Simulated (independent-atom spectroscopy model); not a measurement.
## X-ray fluorescence of ScRu₃C

Material: ScRu₃C, density 8.928 g/cm³ (from a DFT-relaxed cell). Simulated primary fluorescence of a thick homogeneous sample (Sherman equation, xraylib cascade cross sections); no secondary enhancement or detector response. Only a fixed set of main lines is modelled (Kα, Kβ; from Sc Lℓ, Lη, Lα, Lβ1-4,6,15, Lγ1-3; from Gd Mα and Mβ, which are rough), and Siegbahn partners within 80 eV are merged at their weighted mean. Lines under 1 keV or 0.3 % are left out.

Conditions: 17.479 keV photons, incidence 45°, take-off 45° from the surface.

```
energy (keV)  assignment  relative intensity  depth (μm)
       2.253       Ru Lℓ                 2.8        0.98
       2.382       Ru Lη                0.89         1.1
       2.558    Ru Lα1,2               100.0         1.3
       2.683      Ru Lβ1                38.6         1.5
       2.755    Ru Lβ3,4                23.4         1.6
       2.763      Ru Lβ6                0.81         1.6
       2.836   Ru Lβ2,15                 7.1         1.7
       2.965      Ru Lγ1                0.89        0.62
       3.181    Ru Lγ2,3                 1.3        0.54
       4.089    Sc Kα1,2                72.2        0.87
       4.460    Sc Kβ1,3                11.5         1.1
```

The depth is the 1/e sampling depth of each line in this geometry.

No peak is listed for C: its lines are not excited, lie outside the range or fall under the cut.
